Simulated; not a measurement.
Crystal: HgS.

```
Hg S
1.0
     0.00000    2.92585    2.92585
     2.92585    0.00000    2.92585
     2.92585    2.92585    0.00000
Hg S
1 1
Cartesian
  0.0000 0.0000 0.0000
  4.3888 4.3888 4.3888
```

Measurements of this composition are mostly on another form, of space group No. 152.

A run of the program on this cell left the log below. Logs are shortened: lines on timing, memory, paths and dates and some standing lists are left out, and cuts for length are marked.

```text
Warning: RAYON_NUM_THREADS=2 ignored (pool sized by the plan → 2); use --threads N
Engine: dft, aarch64-unknown-linux-gnu
Pseudopotentials: kind: paw_fr
Pseudopotential: Hg, paw_fr, valence charge 20, recommended cutoff 420 eV (normal), Hg.paw#standard-fr
Pseudopotential: S, paw_fr, valence charge 6, recommended cutoff 420 eV (normal), S.paw#standard-fr
Functional definition: PBE
  parameter kappa = 0.804
  parameter beta = 0.06672455060314922
  exchange = pbe_x(kappa = kappa, mu = beta*pi^2/3)
  correlation = pbe_c(beta = beta)
non-collinear run that drives no moment, with spin-orbit: no starting moment large enough to seed its density (crystal.atoms[].spin), no starting occupations that ask for one, no magnetisation constraint and no magnetic field, so the semilocal B_xc is pinned to zero
Crystal: 2 atoms, lattice volume = 50.094 Å³
Basis set: ecut = 420 eV, 941 PW (Γ), exchange–correlation on 60×60×60 points (8 copies of the dense FFT grid, shifted against one another)
Bands: 34, of which v1, the nominal top of the filled ones, is band 26 counted from 1 (25 counted from 0)
Symmetry: 24 space group operations + 24 with time reversal
Magnetic group: BNS 216.75 (UNI 1577), of the structure as read, at distance tolerance 3.7e-5 Å
k-points: 16 of 216 (time reversal used)
Projection manifold: j_resolved (fully-relativistic pseudo-atomic orbitals)
Non-local potential: Hg, projectors of the file, l = 0: 3, l = 1: 4, l = 2: 4, l = 3: 2
Non-local potential: S, projectors of the file, l = 0: 2, l = 1: 4, l = 2: 4
PAW form: soft (Blöchl's): semilocal exchange-correlation on the pseudo side does not see the compensation charge
PAW one-centre angular grid: Hg, 590 points (default); XC on 64 Gauss nodes
PAW one-centre angular grid: S, 110 points (default); XC on 64 Gauss nodes
Initial density: superposition of atomic densities (chi_scale 0.1, normalization cell, long waves kept (reshape's long-wave potential 0.00 eV rms))
[... 65 lines left out ...]
Fermi energy:    7.438341 eV
--- Per-component energies (eV) ---
  E_band       = -518.414263
  E_kinetic    = 708.581687
  E_local      = -3507.442954  (includes V_loc(G=0)·N_el)
  E_nonlocal   = 86.290537
  E_hartree    = 1490.263728
  E_xc         = -316.724525
  E_vxc        = -348.680361  (∫ρ·V_xc dr)
  E_paw        = -10574.109579  (= ΣΔE_a)
  E_vpaw       = -437.691613  (= ΣTr[D̂ρ^β])
  E_aug_tail   = 0.000884  (compensation charges beyond the density's cutoff)
  E_ewald      = -2643.306598
  E_smearing   = -0.000987  (= −TS)
  E_closure    = -0.000000  (closes the sum)
  Σ components = -14756.447806   (vs F -14756.447806, Δ=0.00e0)
--- Forces (eV/Å), atoms counted from 1 ---
  atom   1  Hg    -0.00000000     0.00000000     0.00000000
  atom   2  S      0.00000000    -0.00000000    -0.00000000
  max |Σ_I F_I| component: 1.62e-16 eV/Å
--- Stress (GPa, compression-positive) ---
        0.000261       0.000000       0.000000
        0.000000       0.000261       0.000000
        0.000000      -0.000000       0.000261
  P = ⅓ Tr σ = 0.0003 GPa (0.003 kbar)
--- Band table (eV; the first three rows and the last of 16) ---
  k-point 0: bands = ["-106.3948", "-106.3948", "-68.4854", "-68.4854", "-50.2346", "-50.2346", "-50.2346", "-50.2346", "-5.4764", "-5.4764", "-0.0843", "-0.0843", "-0.0843", "-0.0843", "1.1939", "1.1939", "1.8454", "1.8454", "1.8454", "1.8454", "6.8656", "6.8656", "7.3590", "7.3590", "7.3590", "7.3590", "7.4532", "7.4532", "12.4381", "12.4381", "13.8534", "13.8534", "13.8534", "13.8534"]
  k-point 1: bands = ["-106.3948", "-106.3948", "-68.4855", "-68.4855", "-50.2348", "-50.2348", "-50.2346", "-50.2346", "-5.3632", "-5.3632", "-0.1003", "-0.0328", "-0.0074", "-0.0074", "1.2472", "1.2472", "1.8065", "1.8065", "1.8239", "1.9618", "5.4910", "5.4910", "7.0711", "7.1829", "7.1829", "7.1967", "8.3725", "8.3725", "12.5371", "12.5371", "13.5842", "13.5842", "14.1461", "14.1540"]
  k-point 2: bands = ["-106.3948", "-106.3948", "-68.4855", "-68.4855", "-50.2352", "-50.2352", "-50.2347", "-50.2347", "-5.1289", "-5.1289", "-0.0726", "-0.0049", "0.2552", "0.2552", "1.3920", "1.3920", "1.8018", "1.8018", "1.9377", "2.0845", "3.7279", "3.7279", "6.6381", "6.7356", "6.7356", "6.7669", "8.8924", "8.8924", "13.1677", "13.1677", "13.8792", "13.8792", "14.4192", "14.4282"]
  k-point 15: bands = ["-106.3948", "-106.3948", "-68.4855", "-68.4855", "-50.2354", "-50.2353", "-50.2351", "-50.2351", "-4.8615", "-4.8466", "0.0879", "0.2129", "0.2475", "0.6658", "1.4974", "1.7224", "1.7876", "2.1266", "2.3046", "2.5792", "2.7199", "2.7819", "4.8179", "5.0685", "5.1530", "5.4342", "10.8831", "10.9108", "11.9297", "12.0120", "14.6411", "15.1453", "15.4203", "15.5152"]
--- Relaxed structure (3 steps of the walk, 3 accepted, 1 SCFs on fresh bases) ---
  F+E_penalty+E_count = -14756.44780580 eV   max|allowed force component| = 9.237e-17 eV/Å   (the final SCF, on the basis selected at the relaxed cell)
  cell:  # Å, volume = 53.1699 Å³
    - [6.592137567558668e-34, 2.9845489606147932, 2.9845489606147932]
    - [2.9845489606147932, 6.980659685066956e-33, 2.9845489606147932]
    - [2.9845489606147932, 2.9845489606147932, 4.990279984717117e-33]
  atoms:
    - { symbol: Hg, position: [4.7997126229381525e-34, -4.525443330198829e-34, -7.213282399044195e-34] }
    - { symbol: S, position: [0.7499999999999999, 0.7499999999999999, 0.7499999999999999] }
```

Q: What input gives this log?

A: Relaxation of cell and atoms with PBE, spin-orbit coupling, no magnetisation. The files as run (others can give the same):

input.yaml
```yaml
crystal:
  lattice:
    - [0.0, 2.92585, 2.92585]
    - [2.92585, 0.0, 2.92585]
    - [2.92585, 2.92585, 0.0]
  atoms:
    - { symbol: Hg, position: [0.0, 0.0, 0.0] }
    - { symbol: S, position: [0.75, 0.75, 0.75] }
hamiltonian:
  xc: pbe
  pseudopotentials: { kind: paw_fr }
magnetization:
  noncollinear: true
  spin_orbit: true
kpoints:
  mp_grid: { grid: [6, 6, 6] }
scf:
  occupations: { method: fermi_dirac, width: 0.05 }
output:
  forces: true
  stress: true
  eigenvalues: true
relax:
  f_tol: 0.01
  max_steps: 40
  cell: { stress_tol: 0.05 }
```

Potentials or basis: built-in PAW.
Run with:
```bash
$ dft run input.yaml --threads 2 --pin off --max-ram 5632MiB --backend cpu --events-out ev --progress --plain --runs-dir out
```

Caveat: the plane-wave basis is chosen anew once the cell has moved, so the energies of steps on either side of that aren't comparable.

Time and hardware: the PBE cell relaxation with spin-orbit coupling behind this (2 atoms in its input) took 13 s of wall time on 2 threads of Arm Neoverse V2, with a peak memory of 0.44 GiB. The host was shared, so the time is rough. The program was a development build.
